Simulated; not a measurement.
## Hf2N2O (P2_1/m), two-dimensional strain map

The calculation used DFT r2SCAN, scalar-relativistic, plane waves, PAW. Settings: plane waves to 500 eV, k-mesh 8×8×4 (Γ-centred), Gaussian smearing 0.05 eV. Spin–orbit coupling is left out, which matters for the heavy elements here. No spin polarisation. Energies are free energies at this smearing, counted from the undisturbed cell; pressure is positive in compression.

Reference structure (relaxed at this level; it needn't be the usual structure):

```yaml
crystal:
  lattice:
    - [4.25462, 0.00000, -0.00839]
    - [0.00000, 3.42714, 0.00000]
    - [-1.53907, 0.00000, 8.52593]
  atoms:
    - { symbol: Hf, position: [0.21048, 0.75000, 0.89330] }
    - { symbol: Hf, position: [0.37775, 0.75000, 0.32944] }
    - { symbol: Hf, position: [0.62225, 0.25000, 0.67056] }
    - { symbol: Hf, position: [0.78952, 0.25000, 0.10670] }
    - { symbol: N, position: [0.16820, 0.25000, 0.75077] }
    - { symbol: N, position: [0.28445, 0.25000, 0.09620] }
    - { symbol: N, position: [0.71555, 0.75000, 0.90380] }
    - { symbol: N, position: [0.83180, 0.75000, 0.24923] }
    - { symbol: O, position: [0.68503, 0.75000, 0.56221] }
    - { symbol: O, position: [0.31497, 0.25000, 0.43779] }
```

The cell is strained by p along both x and y and by q along z, fractional coordinates fixed. Points are written (p, q).

Energy above the undisturbed cell in meV/atom (a dash: not computed):

| p \ q | -0.050 | -0.025 | 0.000 | 0.025 | 0.050 |
| --- | --- | --- | --- | --- | --- |
| -0.050 | 247.2 | 186.3 | 145.8 | 122.6 | 114.5 |
| -0.025 | 99.1 | – | – | – | – |
| 0.000 | 34.3 | – | 0.0 | – | 27.7 |
| 0.050 | 101.7 | – | 114.0 | – | 181.9 |

Pressure in GPa:

```
 p \ q  -0.050  -0.025  0.000  0.025  0.050
-0.050    50.8    41.9   34.0   27.0   20.9
-0.025    28.8       –      –      –      –
 0.000    11.3       –    0.0      –   -8.5
 0.050   -13.4       –  -20.9      –  -26.3
```

Gap on the k-mesh in eV:

| p \ q | -0.050 | -0.025 | 0.000 | 0.025 | 0.050 |
| --- | --- | --- | --- | --- | --- |
| -0.050 | 1.28 | 1.27 | 1.26 | 1.26 | 1.27 |
| -0.025 | 1.48 | – | – | – | – |
| 0.000 | 1.63 | – | 1.59 | – | 1.58 |
| 0.050 | 1.51 | – | 1.67 | – | 1.72 |

Timing: 12 of the runs behind this (r2SCAN single point; inputs of 10 atoms) took 26 to 74 s of wall time each (median 33 s), on 2 threads of Arm Neoverse V2 or Intel Xeon 6975P-C (Granite Rapids). Launch command: `dft run input.yaml --threads 2 --pin off --max-ram 5120MiB --backend cpu --events-out ev --progress --plain --runs-dir out`. The hosts were shared, so the times are rough. The program was a development build.
